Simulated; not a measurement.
Input, command and steps of a relaxation.

```yaml
crystal:
  lattice:
    - [1.389616453, 0.8022954332, 5.5635372326]
    - [-1.389616453, 0.8022954332, 5.5635372326]
    - [0.0, -1.6045908664, 5.5635372326]
  atoms:
    - { symbol: Co, position: [0.5, 0.5, 0.5] }
    - { symbol: Ni, position: [0.0, 0.0, 0.0] }
    - { symbol: O, position: [0.8921610025, 0.8921610025, 0.8921610025] }
    - { symbol: O, position: [0.1078389975, 0.1078389975, 0.1078389975] }
basis:
  ecutwfc: 420
kpoints:
  mp_grid: { grid: [18, 18, 18] }
hamiltonian:
  xc: pbesol
scf:
  occupations: { method: gaussian, width: 0.1 }
output:
  forces: true
  stress: true
  eigenvalues: true
relax:
  adjacent_minimum: "off"
  f_tol: 0.01
  max_steps: 60
  cell: { stress_tol: 0.1 }
```

```bash
dft run input.yaml --threads 2 --pin off --max-ram 5120MiB --backend cpu --events-out ev --progress --plain --runs-dir out
```

Computed with DFT PBEsol, scalar-relativistic, plane waves, PAW.

Of 4 frames 3 are shown, positions in Å and forces in eV/Å; the SCF threshold varies from step to step. Steps run on the plane waves of an earlier cell, with a Pulay correction in the pressure. The basis is chosen afresh for the last frame, the zero of the energies, and at times for earlier ones too; energy and pressure can step there, also at an unchanged geometry. Where two frames share a geometry here, they differ by under 2 meV/atom and 0.3 GPa. Spin polarisation was left out; whether the Co and Ni atoms would carry moments isn't shown by this run.

```xyz
4
Lattice="1.3896 0.8023 5.5635 -1.3896 0.8023 5.5635 0.0000 -1.6046 5.5635" Properties=species:S:1:pos:R:3:forces:R:3 pbc="T T T" step=1 free_energy_over_end_meV_per_atom=0.01 pressure_GPa=-0.17
Co    0.0000    0.0000    8.3453    0.0000    0.0000    0.0000
Ni    0.0000    0.0000    0.0000    0.0000    0.0000    0.0000
O     0.0000    0.0000   14.8907    0.0000    0.0000    0.0149
O     0.0000    0.0000    1.7999    0.0000    0.0000   -0.0149
4
Lattice="1.3898 0.8024 5.5612 -1.3898 0.8024 5.5612 0.0000 -1.6049 5.5612" Properties=species:S:1:pos:R:3:forces:R:3 pbc="T T T" step=2 free_energy_over_end_meV_per_atom=0.00 pressure_GPa=-0.09
Co    0.0000    0.0000    8.3417    0.0000    0.0000    0.0000
Ni    0.0000    0.0000    0.0000    0.0000    0.0000    0.0000
O     0.0000    0.0000   14.8842    0.0000    0.0000    0.0119
O     0.0000    0.0000    1.7993    0.0000    0.0000   -0.0119
4
Lattice="1.3902 0.8026 5.5576 -1.3902 0.8026 5.5576 0.0000 -1.6052 5.5576" Properties=species:S:1:pos:R:3:forces:R:3 pbc="T T T" step=4 free_energy_over_end_meV_per_atom=0.00 pressure_GPa=0.01
Co    0.0000    0.0000    8.3364    0.0000    0.0000    0.0000
Ni    0.0000    0.0000    0.0000    0.0000    0.0000    0.0000
O     0.0000    0.0000   14.8747    0.0000    0.0000    0.0018
O     0.0000    0.0000    1.7981    0.0000    0.0000   -0.0018
```

Time: 67 s on 2 threads of Arm Neoverse V1 (shared host), peak memory 0.76 GiB.